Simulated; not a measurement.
LuRu3B2

Computed with an electronic-structure code (plane waves, PAW, 420 eV cutoff): PBE, scalar-relativistic, no spin polarisation, 6×6×10 k-mesh, Gaussian smearing of 0.05 eV. The datasets are the program's generated set soft_2.

```
Lu B Ru
1.0
     5.47182    0.00000    0.00000
    -2.73591    4.73873    0.00000
     0.00000    0.00000    3.01939
Lu B Ru
1 2 3
Direct
  0.00000 0.00000 0.00000
  0.33333 0.66667 0.00000
  0.66667 0.33333 0.00000
  0.50000 0.00000 0.50000
  0.50000 0.50000 0.50000
  0.00000 0.50000 0.50000
```

The chain of runs began from a cell as deposited in COD, expanded in volume.

Cell and atoms are those of this level's equilibrium.

The cell has space group P6/mmm (read at 0.01 Å). In it the stress is -0.02, -0.02, -0.02, 0.00, 0.00, 0.00 GPa and the largest force component 0.000 eV/Å. Each change below starts from this cell, without further relaxation. Stress is in GPa, positive in compression, in the order xx, yy, zz, yz, xz, xy; energies are counted from the cell above and are free energies with the smearing's entropy, which match forces and stress in a metal.

Question: What happens when atom 2 (B) is moved by 0.20 Å along z?

Answer: The energy changes by 261.5 meV per cell, and the force on it along the shift is -2.643 eV/Å (−F/u = 13.22 eV/Å²). Stress: 2.09, 2.09, 1.50, 0.00, 0.00, 0.00.
```
atom  Fx (eV/Å)      Fy      Fz
 Lu1      0.000   0.000  -0.019
  B2      0.000   0.000  -2.643
  B3      0.000   0.000   0.413
 Ru4      0.000   0.348   0.750
 Ru5      0.301  -0.174   0.750
 Ru6     -0.301  -0.174   0.750
```
In a harmonic crystal the energy would rise by −½F·u = ½ × 13.22 × 0.20² eV = 264.3 meV, which matches.

Question: What happens when atom 1 (Lu) is moved by 0.08 Å along x?

Answer: The energy changes by 9.4 meV per cell, and the force on it along the shift is -0.246 eV/Å (−F/u = 3.08 eV/Å²). Stress: 0.21, 0.09, 0.02, 0.00, 0.00, 0.00.
```tsv
atom	Fx (eV/Å)	Fy	Fz
Lu1	-0.246	0.000	0.000
B2	-0.012	-0.005	0.000
B3	-0.012	0.005	0.000
Ru4	0.234	0.000	0.000
Ru5	0.018	0.123	0.000
Ru6	0.018	-0.123	0.000
```
In a harmonic crystal the energy would rise by −½F·u = ½ × 3.08 × 0.08² eV = 9.8 meV, close to the run's value; the rest is anharmonic or numerical.

Question: What stress follows from an engineering strain of -1 % in xx, atoms carried along?

Answer: 3.88, 1.54, 1.53, 0.00, 0.00, 0.00 GPa; the energy changes by 9.3 meV per cell.
| atom | Fx (eV/Å) | Fy | Fz |
| --- | --- | --- | --- |
| Lu1 | 0.000 | 0.000 | 0.000 |
| B2 | 0.000 | 0.095 | 0.000 |
| B3 | 0.000 | -0.095 | 0.000 |
| Ru4 | 0.000 | 0.000 | 0.000 |
| Ru5 | 0.000 | 0.000 | 0.000 |
| Ru6 | 0.000 | 0.000 | 0.000 |
The change of the stress over the strain gives a clamped-atom stiffness of about 390 GPa for this component, a secant value that lies under the elastic constant in tension and over it in compression, by several per cent for each per cent of strain.
In a harmonic crystal the energy would rise by V(½Cε² − σ₀ε), with σ₀ the stress of the unstrained cell, = 9.4 meV, which matches.

Question: What stress follows from an engineering strain of 1 % in yz, atoms carried along?

Answer: 0.00, 0.01, 0.00, -1.21, 0.00, 0.00 GPa; the energy changes by 3.0 meV per cell.
The change of the stress over the strain gives a clamped-atom stiffness of about 121 GPa for this component.
In a harmonic crystal the energy would rise by V(½Cε² − σ₀ε), with σ₀ the stress of the unstrained cell, = 2.9 meV, which matches.

Question: All atoms and the cell are disturbed at random:
```xyz
6
Lattice="5.4533 0.0330 0.0362 -2.6980 4.7402 -0.0369 0.0200 -0.0120 3.0258" Properties=species:S:1:pos:R:3 pbc="T T T"
Lu    0.0144   -0.0227    0.0128
B     0.0242    3.2248   -0.0653
B     2.7368    1.5872    0.0119
Ru    2.7376   -0.0273    1.5467
Ru    1.3788    2.4182    1.5329
Ru   -1.3513    2.3484    1.4983
```
Give the energy change, the stress and the forces.

Answer: 94.9 meV per cell; stress -0.25, 0.74, -0.21, 0.64, -1.73, -1.72 GPa.
```
atom  Fx (eV/Å)      Fy      Fz
 Lu1      0.029   0.126   0.012
  B2     -0.365  -0.587   0.895
  B3     -0.040   0.097   0.028
 Ru4     -0.154   1.206  -0.380
 Ru5      0.504  -0.711  -0.381
 Ru6      0.025  -0.131  -0.175
```

Question: All atoms and the cell are disturbed at random:
```
CELL_PARAMETERS angstrom
5.46548 -0.02860 -0.09849
-2.75750 4.68719 0.06488
-0.05435 0.00996 3.02260
ATOMIC_POSITIONS crystal
Lu 0.00278 0.00624 0.00801
B 0.33437 0.66606 0.97902
B 0.66632 0.32245 0.01580
Ru 0.49079 0.99550 0.47423
Ru 0.52007 0.50176 0.51384
Ru 0.98567 0.50798 0.50911
```
Give the energy change, the stress and the forces.

Answer: 357.4 meV per cell; stress 5.06, 8.04, 4.11, -1.47, 4.16, 1.86 GPa.
| atom | Fx (eV/Å) | Fy | Fz |
| --- | --- | --- | --- |
| Lu1 | -0.219 | 0.404 | -0.131 |
| B2 | 0.332 | -0.539 | 0.730 |
| B3 | -0.149 | -0.068 | -0.970 |
| Ru4 | 0.230 | -0.982 | 0.765 |
| Ru5 | -2.369 | 0.730 | -0.345 |
| Ru6 | 2.175 | 0.455 | -0.048 |

For elements this heavy, spin–orbit coupling would shift levels and gaps; it isn't included here. The cell is a metal with an odd number of electrons, and spin polarisation wasn't tried.

The boron displacement meets a much stiffer restoring force (13.22 eV/Å²) than the lutetium one (3.08 eV/Å²). Although the two shifts run along different axes, the contrast fits the bonding expected here: directional B 2p–Ru 4d covalency within the boride framework, against a large, electropositive Lu that is held mainly by ionic and less directional interactions. The reaction to the Lu shift falls almost entirely on Ru, with very little on B, so the Lu–B contacts contribute little to this restoring force.

For boron, the near-harmonic energy hides some anharmonicity: the sideways forces on Ru are even in the displacement by mirror symmetry, and so cannot arise at linear order. Under xx strain the boron atoms feel opposing forces, so internal relaxation would lower that stiffness somewhat, whereas symmetry forbids such a correction for yz shear. The energy rises for every distortion sampled, but distortions that enlarge the cell, such as a modulation of the Ru kagome net, remain untested.

Run times: 7 timed runs behind this (PBE single point; inputs of 6 atoms) needed 5.3 to 28 s of wall time each (median 9.7 s), on 4 threads of Arm Neoverse V1. Launch command: `dft run input.yaml --threads 4 --pin off --max-ram 8192MiB --backend cpu --events-out ev --progress --plain --runs-dir out`. The hosts were shared, and the program was a development build.
